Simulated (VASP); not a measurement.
The system is In2Au.

```
CELL_PARAMETERS angstrom
0.00000 3.25100 3.25100
3.25100 0.00000 3.25100
3.25100 3.25100 0.00000
ATOMIC_POSITIONS crystal
Au 0.00000 0.00000 0.00000
In 0.75000 0.75000 0.75000
In 0.25000 0.25000 0.25000
```

| Item | Value |
| --- | --- |
| Program | VASP 6.6.1 |
| Task | relaxation of cell and atoms |
| Functional | PBE |
| Dispersion | D3(BJ) |
| Potentials or basis | VASP PAW PBE potentials, release 64 (Au, In_d) |
| Cutoff | 600 eV |
| k mesh | 7 × 7 × 7 |
| Occupations | fermi-dirac, width 0.05 eV |
| Spin | no spin polarisation |

At the start: pressure 2.9 GPa; volume 22.91 Å³/atom.

**Question.** How do energy, volume and symmetry change on relaxing?

**Answer.** Over 3 steps the energy falls by 9.1 meV/atom and the volume is 23.96 Å³/atom (+4.6 %); space group Fm-3m (No. 225, to 0.05 Å).

The path:
```tsv
step	energy change (eV)	largest force (eV/Å)	pressure (GPa)	volume (Å³)
1	0.0000	0.0000	2.88	68.72
2	-0.0248	0.0000	-0.81	72.90
3	-0.0274	0.0000	0.01	71.87
```

Final structure:
```yaml
crystal:
  lattice:
    - [0.00000, 3.30000, 3.30000]
    - [3.30000, 0.00000, 3.30000]
    - [3.30000, 3.30000, 0.00000]
  atoms:
    - { symbol: Au, position: [0.00000, 0.00000, 0.00000] }
    - { symbol: In, position: [0.75000, 0.75000, 0.75000] }
    - { symbol: In, position: [0.25000, 0.25000, 0.25000] }
```

Caveat: pairwise dispersion overbinds metals, which lowers pressure and volume.

Run time: the PBE+D3(BJ) cell relaxation behind this (3 atoms in its input) took 88 s of wall time on one MPI rank of Intel Xeon Platinum 8488C (Sapphire Rapids). Command: `mpirun -np 1 vasp_std > vasp.out`. The host was shared with other jobs, which can slow a run.
